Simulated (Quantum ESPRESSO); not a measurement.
# SmBi (Fm-3m) in Quantum ESPRESSO: phonons with LDA

Aim: the phonons of SmBi with LDA.

Everything below comes from runs of Quantum ESPRESSO 7.5. Logs are shortened: lines on timing, memory, paths and dates and some standing lists are left out, and cuts for length are marked.

## 1. The crystal as given

It takes space group Fm-3m (No. 225, cubic). The conventional cell has a = 6.362 Å, b = 6.362 Å, c = 6.362 Å, α = 90.00°, β = 90.00°, γ = 90.00°. Around Bi (site symmetry m-3m) lie 6 Sm at 3.18 Å. Sm (site symmetry m-3m) has 6 Bi at 3.18 Å as nearest neighbours.

## 2. Phonons, LDA, collinear spin, ferromagnetic start

Input file pw.in:

```
&CONTROL
  calculation = 'scf'
  prefix = 'pwscf'
  outdir = './tmp'
  pseudo_dir = './pseudo'
  tprnfor = .true.
  tstress = .true.
  disk_io = 'low'
/
&SYSTEM
  ibrav = 0
  nat = 2
  ntyp = 2
  ecutwfc = 50
  ecutrho = 300
  nbnd = 26
  occupations = 'smearing'
  smearing = 'gaussian'
  degauss = 0.01999163
  nspin = 2
  starting_magnetization(1) = 0
  starting_magnetization(2) = 0.3125
/
&ELECTRONS
  conv_thr = 4d-10
  electron_maxstep = 120
  mixing_beta = 0.3
/
ATOMIC_SPECIES
Bi   208.9804 Bi.LDA_PW-JTH.UPF
Sm   150.3600 Sm.LDA_PW-JTH.UPF
CELL_PARAMETERS angstrom
   0.0000000000    3.1810000000    3.1810000000
   3.1810000000    0.0000000000    3.1810000000
   3.1810000000    3.1810000000    0.0000000000
ATOMIC_POSITIONS crystal
Bi     0.5000000000    0.5000000000    0.5000000000
Sm     0.0000000000    0.0000000000    0.0000000000
K_POINTS automatic
6 6 6 0 0 0
```

Input file relax.in:

```
&CONTROL
  calculation = 'vc-relax'
  prefix = 'pwscf'
  outdir = './tmp'
  pseudo_dir = './pseudo'
  tprnfor = .true.
  tstress = .true.
  disk_io = 'low'
  nstep = 40
  forc_conv_thr = 0.0001
  etot_conv_thr = 1d-06
/
&SYSTEM
  ibrav = 0
  nat = 2
  ntyp = 2
  ecutwfc = 50
  ecutrho = 300
  nbnd = 26
  occupations = 'smearing'
  smearing = 'gaussian'
  degauss = 0.01999163
  nspin = 2
  starting_magnetization(1) = 0
  starting_magnetization(2) = 0.3125
/
&ELECTRONS
  conv_thr = 4d-10
  electron_maxstep = 120
  mixing_beta = 0.3
/
&IONS
  ion_dynamics = 'bfgs'
/
&CELL
  cell_dynamics = 'bfgs'
  press = 0
  press_conv_thr = 0.2
/
ATOMIC_SPECIES
Bi   208.9804 Bi.LDA_PW-JTH.UPF
Sm   150.3600 Sm.LDA_PW-JTH.UPF
CELL_PARAMETERS angstrom
   0.0000000000    3.1810000000    3.1810000000
   3.1810000000    0.0000000000    3.1810000000
   3.1810000000    3.1810000000    0.0000000000
ATOMIC_POSITIONS crystal
Bi     0.5000000000    0.5000000000    0.5000000000
Sm     0.0000000000    0.0000000000    0.0000000000
K_POINTS automatic
6 6 6 0 0 0
```

Input file scf2.in:

```
&CONTROL
  calculation = 'scf'
  prefix = 'pwscf'
  outdir = './tmp'
  pseudo_dir = './pseudo'
  tprnfor = .true.
  tstress = .true.
  disk_io = 'low'
/
&SYSTEM
  ibrav = 0
  nat = 2
  ntyp = 2
  ecutwfc = 50
  ecutrho = 300
  nbnd = 26
  occupations = 'smearing'
  smearing = 'gaussian'
  degauss = 0.01999163
  nspin = 2
  starting_magnetization(1) = 0
  starting_magnetization(2) = 0.3125
/
&ELECTRONS
  conv_thr = 1d-13
  electron_maxstep = 120
  mixing_beta = 0.3
  startingpot = 'file'
  startingwfc = 'file'
/
ATOMIC_SPECIES
Bi   208.9804 Bi.LDA_PW-JTH.UPF
Sm   150.3600 Sm.LDA_PW-JTH.UPF
CELL_PARAMETERS angstrom
   0.0000000000    3.1721739999    3.1721739999
   3.1721739999    0.0000000000    3.1721739999
   3.1721739999    3.1721739999    0.0000000000
ATOMIC_POSITIONS crystal
Bi     0.5000000000    0.5000000000    0.5000000000
Sm     0.0000000000    0.0000000000    0.0000000000
K_POINTS automatic
6 6 6 0 0 0
```

Input file ph.in:

```
phonons of SmBi
&INPUTPH
  prefix = 'pwscf'
  outdir = './tmp'
  tr2_ph = 1d-16
  fildyn = 'dyn'
  niter_ph = 60
  alpha_mix(1) = 0.4
/
0.0000000000 0.0000000000 0.0000000000
```

Input file dynmat.in:

```
&INPUT
  fildyn = 'dyn'
  asr = 'crystal'
  filout = 'dynmat.disp'
  fileig = 'dynmat.eig'
/
```

Potentials or basis: JTH 2.0 LDA.

Command:

```sh
OMP_NUM_THREADS=1 pw.x -in pw.in > pw.out
OMP_NUM_THREADS=1 pw.x -in relax.in > relax.out
OMP_NUM_THREADS=1 pw.x -in scf2.in > scf2.out
OMP_NUM_THREADS=1 ph.x -in ph.in > ph.out
OMP_NUM_THREADS=1 dynmat.x -in dynmat.in > dynmat.out
```

pw.out:

```text
This program is part of the open-source Quantum ESPRESSO suite
     for quantum simulation of materials; please cite
         "P. Giannozzi et al., J. Phys.:Condens. Matter 21 395502 (2009);
         "P. Giannozzi et al., J. Phys.:Condens. Matter 29 465901 (2017);
         "P. Giannozzi et al., J. Chem. Phys. 152 154105 (2020);
     in publications or presentations arising from this work. More details at

     file Bi.LDA_PW-JTH.UPF: wavefunction(s)  6S 0S 6P 0P 5D 0D renormalized
     file Sm.LDA_PW-JTH.UPF: wavefunction(s)  5S 6S 5P 0P 5D 0D 4F 0F renormalized
     Message from routine setup:
     using ibrav=0 with symmetry is DISCOURAGED, use correct ibrav instead

     G-vector sticks info
     --------------------
     sticks:   dense  smooth     PW     G-vecs:    dense   smooth      PW
     Sum        1495    1003    301                38157    20827    3383

     Using Slab Decomposition

     bravais-lattice index     =            0
     lattice parameter (alat)  =       8.5011  a.u.
     unit-cell volume          =     434.4278 (a.u.)^3
     number of atoms/cell      =            2
     number of atomic types    =            2
     number of electrons       =        31.00
     number of Kohn-Sham states=           26
     kinetic-energy cutoff     =      50.0000  Ry
     charge density cutoff     =     300.0000  Ry
     scf convergence threshold =      4.0E-10
     mixing beta               =       0.3000
     number of iterations used =            8  plain     mixing
     Exchange-correlation= SLA PW NOGX NOGC
                           (   1   4   0   0   0   0   0)

     celldm(1)=   8.501147  celldm(2)=   0.000000  celldm(3)=   0.000000
     celldm(4)=   0.000000  celldm(5)=   0.000000  celldm(6)=   0.000000

     crystal axes: (cart. coord. in units of alat)
               a(1) = (   0.000000   0.707107   0.707107 )
               a(2) = (   0.707107   0.000000   0.707107 )
               a(3) = (   0.707107   0.707107   0.000000 )

     reciprocal axes: (cart. coord. in units 2 pi/alat)
               b(1) = ( -0.707107  0.707107  0.707107 )
               b(2) = (  0.707107 -0.707107  0.707107 )
               b(3) = (  0.707107  0.707107 -0.707107 )

     PseudoPot. # 1 for Bi read from file:
     Bi.LDA_PW-JTH.UPF
     Pseudo is Projector augmented-wave + core cor, Zval = 15.0
     Generated using ATOMPAW code
     Shape of augmentation charge: BESSEL
     Using radial grid of 1131 points,  6 beta functions with:
                l(1) =   0
                l(2) =   0
                l(3) =   1
                l(4) =   1
                l(5) =   2
                l(6) =   2
     Q(r) pseudized with 0 coefficients

     PseudoPot. # 2 for Sm read from file:
     Sm.LDA_PW-JTH.UPF
     Pseudo is Projector augmented-wave + core cor, Zval = 16.0
     Generated using ATOMPAW code
     Shape of augmentation charge: SINC**2
     Using radial grid of 1107 points,  8 beta functions with:
                l(1) =   0
                l(2) =   0
                l(3) =   1
                l(4) =   1
                l(5) =   2
                l(6) =   2
                l(7) =   3
                l(8) =   3
     Q(r) pseudized with 0 coefficients

     atomic species   valence    mass     pseudopotential
     Bi               15.00   208.98040     Bi( 1.00)
     Sm               16.00   150.36000     Sm( 1.00)

     Starting magnetic structure
     atomic species   magnetization
     Bi              0.000
     Sm              0.312

     48 Sym. Ops., with inversion, found

   Cartesian axes

     site n.     atom                  positions (alat units)
         1        Bi     tau(   1) = (   0.7071068   0.7071068   0.7071068  )
         2        Sm     tau(   2) = (   0.0000000   0.0000000   0.0000000  )

     number of k points=    16  Gaussian smearing, width (Ry)=  0.0200
                       cart. coord. in units 2pi/alat
        k(    1) = (   0.0000000   0.0000000   0.0000000), wk =   0.0046296
        k(    2) = (   0.1178511   0.1178511  -0.1178511), wk =   0.0370370
        k(    3) = (   0.2357023   0.2357023  -0.2357023), wk =   0.0370370
        k(    4) = (  -0.3535534  -0.3535534   0.3535534), wk =   0.0185185
        k(    5) = (   0.2357023   0.0000000  -0.0000000), wk =   0.0277778
        k(    6) = (   0.3535534   0.1178511  -0.1178511), wk =   0.1111111
[... 8 lines left out ...]
        k(   15) = (  -0.1178511  -0.3535534   0.5892557), wk =   0.1111111
        k(   16) = (  -0.7071068   0.2357023   0.0000000), wk =   0.0555556

     Dense  grid:    38157 G-vectors     FFT dimensions: (  48,  48,  48)

     Smooth grid:    20827 G-vectors     FFT dimensions: (  40,  40,  40)

     Generating pointlists ...
     new r_m :   0.2917 (alat units)  2.4796 (a.u.) for type    1
     new r_m :   0.2917 (alat units)  2.4796 (a.u.) for type    2

     Initial potential from superposition of free atoms

     starting charge      30.9947, renormalised to      31.0000
     Starting wfcs are   50 randomized atomic wfcs

     Self-consistent Calculation

     iteration #  1     ecut=    50.00 Ry     beta= 0.30
     Davidson diagonalization with overlap
     ethr =  1.00E-02,  avg # of iterations =  4.0

     Threshold (ethr) on eigenvalues was too large:
     Diagonalizing with lowered threshold

     Davidson diagonalization with overlap
     ethr =  2.08E-04,  avg # of iterations =  5.0

     total energy              =   -1473.52226523 Ry
     estimated scf accuracy    <       0.06548009 Ry
[... 124 lines left out ...]
     iteration # 14     ecut=    50.00 Ry     beta= 0.30
     Davidson diagonalization with overlap
     ethr =  7.25E-11,  avg # of iterations =  1.1

     Magnetic moment per site  (integrated on atomic sphere of radius R)
     atom   1 (R=0.292)  charge= 13.3193  magn= -0.0709
     atom   2 (R=0.292)  charge= 13.8804  magn=  5.4388

     End of self-consistent calculation

 ------ SPIN UP ------------

          k = 0.0000 0.0000 0.0000 (  2637 PWs)   bands (ev):

   -29.0500 -10.7184 -10.7184 -10.6590 -10.6590 -10.6590  -8.5462  -8.5462
    -8.5462   0.1339  10.2447  10.2447  10.2447  10.5466  10.6472  10.6472
    10.6472  12.5979  12.5979  12.5979  12.6803  12.6803  12.6803  13.4635
    13.4635  13.8717
[... 45 lines left out ...]
   -29.0436 -10.7815 -10.7508 -10.6604 -10.6514 -10.6500  -8.6834  -8.5447
    -8.4607   1.0875   7.8829   9.6127   9.6360  10.5649  10.5712  10.5872
    10.6257  10.6465  10.6707  10.6784  13.8716  14.0338  14.4823  15.8662
    16.3737  18.4652

          k = 0.0000-0.2357 0.2357 (  2601 PWs)   bands (ev):

   -29.0462 -10.7664 -10.7348 -10.6601 -10.6545 -10.6542  -8.6129  -8.5700
    -8.4757   0.6923   8.7546   9.9095  10.0419  10.5607  10.5924  10.6126
    10.6384  10.7443  10.8525  10.9069  13.1284  13.9870  14.0796  14.2786
    17.2285  17.3251
[... 17 lines left out ...]
   -29.0422 -10.7635 -10.7314 -10.6570 -10.6520 -10.6461  -8.6381  -8.6371
    -8.5024   1.0766   8.3920   9.2305   9.7749  10.5738  10.5741  10.5785
    10.6100  10.6144  10.6467  10.7629  13.2422  14.3906  15.1298  15.1730
    16.8408  17.2215

          k =-0.7071 0.0000 0.0000 (  2586 PWs)   bands (ev):

   -29.0421 -10.7109 -10.7107 -10.6647 -10.6422 -10.6422  -8.6808  -8.6006
    -8.6006   0.8153   8.9657  10.1292  10.1292  10.5716  10.5818  10.5963
    10.5963  10.6440  11.0411  11.4791  11.4791  14.3668  14.6903  15.2011
    15.2011  15.9710
[... 10 lines left out ...]
   -29.0422 -10.7641 -10.7304 -10.6573 -10.6534 -10.6448  -8.6708  -8.5920
    -8.5149   1.0767   8.3745   9.3614   9.6449  10.5713  10.5742  10.5838
    10.5964  10.6265  10.6477  10.7371  13.7310  13.8671  14.9101  15.8013
    15.8700  18.0908

          k =-0.7071 0.2357 0.0000 (  2590 PWs)   bands (ev):

   -29.0419 -10.7464 -10.7107 -10.6607 -10.6494 -10.6422  -8.6581  -8.6180
    -8.5612   0.9661   9.0995   9.3872   9.6155  10.5716  10.5821  10.5900
    10.6104  10.6139  10.6441  10.8072  13.0048  14.6119  14.6676  15.2013
    15.5858  17.4992

 ------ SPIN DOWN ----------

          k = 0.0000 0.0000 0.0000 (  2637 PWs)   bands (ev):

   -26.7266 -10.7341 -10.7341 -10.6772 -10.6772 -10.6772  -6.7955  -6.7955
    -6.7955   0.1479  11.7899  11.7899  11.7899  13.0778  13.0778  13.0778
    13.9528  14.0587  14.0587  14.0725  14.2995  14.2995  14.2995  14.8245
    14.8245  14.8245
[... 45 lines left out ...]
   -26.7179 -10.7668 -10.7491 -10.6756 -10.6693 -10.6682  -7.0026  -6.8214
    -6.7388   1.1452   8.0412   9.8345   9.8467  13.6750  13.9190  14.0220
    14.1661  14.2142  14.2808  14.2902  14.7360  14.9402  15.1635  16.4526
    16.8634  19.1220

          k = 0.0000-0.2357 0.2357 (  2601 PWs)   bands (ev):

   -26.7215 -10.7592 -10.7414 -10.6768 -10.6727 -10.6717  -6.9138  -6.8296
    -6.7445   0.7411   8.9549  10.2662  10.4992  13.4947  13.5067  13.9579
    14.1068  14.2142  14.2336  14.2974  14.4066  14.7441  14.8326  15.2585
    17.5570  17.9019
[... 17 lines left out ...]
   -26.7162 -10.7559 -10.7371 -10.6745 -10.6687 -10.6644  -6.9460  -6.9189
    -6.7804   1.1047   8.5676   9.4224  10.0392  13.2890  14.0088  14.0279
    14.1420  14.1931  14.2921  14.2927  14.5430  15.2027  15.8422  15.8939
    17.5205  17.6622

          k =-0.7071 0.0000 0.0000 (  2586 PWs)   bands (ev):

   -26.7161 -10.7267 -10.7250 -10.6829 -10.6605 -10.6605  -6.9743  -6.8671
    -6.8671   0.7989   9.1541  10.8784  10.8784  11.3795  14.1111  14.1174
    14.1628  14.1628  14.2958  14.5020  14.5020  15.0729  15.0812  16.0229
    16.0229  16.7349
[... 10 lines left out ...]
   -26.7162 -10.7562 -10.7366 -10.6736 -10.6712 -10.6629  -6.9740  -6.8731
    -6.7982   1.1048   8.5521   9.5584   9.8828  13.6625  13.6704  14.1094
    14.1469  14.1994  14.2829  14.2931  14.7102  14.8405  15.6498  16.5038
    16.5378  18.5326

          k =-0.7071 0.2357 0.0000 (  2590 PWs)   bands (ev):

   -26.7158 -10.7460 -10.7254 -10.6781 -10.6669 -10.6605  -6.9455  -6.8919
    -6.8504   0.9710   9.2885   9.6471   9.8592  12.9206  13.9881  14.1266
    14.1509  14.1816  14.2959  14.3078  14.6157  15.2215  15.4419  16.0236
    16.3516  17.9472

     the Fermi energy is    10.7983 ev

!    total energy              =   -1473.59401492 Ry
     total all-electron energy =     -1473.594015 Ry
     estimated scf accuracy    <          1.6E-10 Ry
     smearing contrib. (-TS)   =      -0.02610021 Ry
     internal energy E=F+TS    =   -1473.56791471 Ry

     The total energy is F=E-TS. E is the sum of the following terms:
     one-electron contribution =    -104.90664109 Ry
     hartree contribution      =      76.70864110 Ry
     xc contribution           =     -35.73708455 Ry
     ewald contribution        =    -226.94153482 Ry
     one-center paw contrib.   =   -1182.69129535 Ry

     total magnetization       =     5.43 Bohr mag/cell
     absolute magnetization    =     5.61 Bohr mag/cell

     convergence has been achieved in  14 iterations

     Forces acting on atoms (cartesian axes, Ry/au):

     atom    1 type  1   force =    -0.00000000    0.00000000    0.00000000
     atom    2 type  2   force =    -0.00000000    0.00000000    0.00000000

     Total force =     0.000000     Total SCF correction =     0.000000

     Computing stress (Cartesian axis) and pressure

          total   stress  (Ry/bohr**3)                   (kbar)     P=       -3.82
  -0.00002594  -0.00000000   0.00000000           -3.82       -0.00        0.00
  -0.00000000  -0.00002594   0.00000000           -0.00       -3.82        0.00
   0.00000000  -0.00000000  -0.00002594            0.00       -0.00       -3.82

=------------------------------------------------------------------------------=
   JOB DONE.
=------------------------------------------------------------------------------=
```

Wall time 29 min (1 thread of Arm Neoverse V2, shared host); peak memory 0.44 GiB.

What came out:

| Item | Value |
| --- | --- |
| Free energy | -20049.2677 eV |
| Relaxed volume | 31.92 Å³/atom |
| Relaxed cell | a = 4.486 Å, b = 4.486 Å, c = 4.486 Å, α = 60.00°, β = 60.00°, γ = 60.00° |
| Space group after relaxing (to 0.05 Å) | Fm-3m (No. 225) |
| Pressure after relaxing | 0.0 GPa |
| Band gap on the k mesh | none (metal or under the smearing width) |
| Net moment | 5.43 μB per cell |
| Absolute moment | 5.60 μB per cell |
| Site moments | Bi -0.07; Sm +5.44 μB |
| Valence electrons inside the program's atomic spheres | Bi 13.32; Sm 13.88 |
| Highest phonon frequency at Γ | 121 cm⁻¹ |

The path:
| step | energy change (eV) | largest force (eV/Å) | pressure (GPa) | volume (Å³) |
| --- | --- | --- | --- | --- |
| 1 | 0.0000 | 0.0000 | -0.38 | 64.38 |
| 2 | -0.0003 | 0.0000 | -0.30 | 64.25 |
| 3 | -0.0005 | 0.0000 | -0.17 | 64.06 |
| 4 | -0.0007 | 0.0000 | 0.01 | 63.83 |
| 5 | -0.0007 | 0.0000 | 0.00 | 63.84 |

Final structure:
```cif
data_structure
_symmetry_space_group_name_H-M 'P 1'
_symmetry_Int_Tables_number 1
_cell_length_a 4.4861
_cell_length_b 4.4861
_cell_length_c 4.4861
_cell_angle_alpha 60.000
_cell_angle_beta 60.000
_cell_angle_gamma 60.000
_cell_volume 63.84
loop_
_atom_site_label
_atom_site_type_symbol
_atom_site_fract_x
_atom_site_fract_y
_atom_site_fract_z
_atom_site_occupancy
Bi1 Bi 0.50000 0.50000 0.50000 1
Sm1 Sm 0.00000 0.00000 0.00000 1
```

Phonon frequencies in cm⁻¹ (negative: imaginary):
| q point | frequencies |
| --- | --- |
| (0.000, 0.000, 0.000) | 2 2 2 121 121 121 |

Optical modes at Γ, degenerate ones joined:
```tsv
cm⁻¹	components	symmetry	active in
121	3	T1u	IR
```

Caveat: the mesh is thin for the phonons of a metal; the magnetic or orbital state may not be the lowest; spin-orbit coupling is left out, which moves the levels of the heavy elements; without U or exact exchange the f levels are misplaced, which can close gaps and shift moments and volumes. The state reached can hang on the start; a lower one may exist.
